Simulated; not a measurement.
The system is GaAs.

```
As Ga
1.0
    -2.47805    2.63170    1.48483
     2.47805   -2.63170    1.48483
     2.47805    2.63170   -1.48483
As Ga
1 1
Direct
  0.95242 0.95242 0.00000
  0.60206 0.10206 0.50000
```

Measurements of this composition are mostly on another form, of space group No. 216.

Base run:

- Program: an electronic-structure code
- Functional: PBEsol
- Potentials or basis: built-in PAW
- Cutoff: 420 eV (not typed: the program's choice for these potentials)
- k mesh: 10 × 10 × 10
- Occupations: fermi-dirac, width 0.05 eV
- Spin: no spin polarisation

Its results: band gap on the k mesh none (metal or under the smearing width); pressure -3.8 GPa; largest force 0.021 eV/Å.

Problem. The run is repeated on the same cell with these changes: functional from PBEsol to PBE. What comes out?

Solution. Band gap on the k mesh none (metal or under the smearing width); pressure -0.1 GPa; largest force 0.016 eV/Å.

PBE binds less tightly than PBEsol, so the same cell stands under more pressure.

Caveats: the PAW data sets come from PBE, with cores solved anew for the run's functional, which leaves a small shift of forces and pressure (some runs).

Wall-clock times with 2 atoms in the input: PBE band structure, 11 s; PBEsol band structure, 12 s. They ran on 2 threads of Arm Neoverse V1. The times give a sense of scale, and aren't a controlled comparison. The hosts were shared with other jobs. The program was a development build.
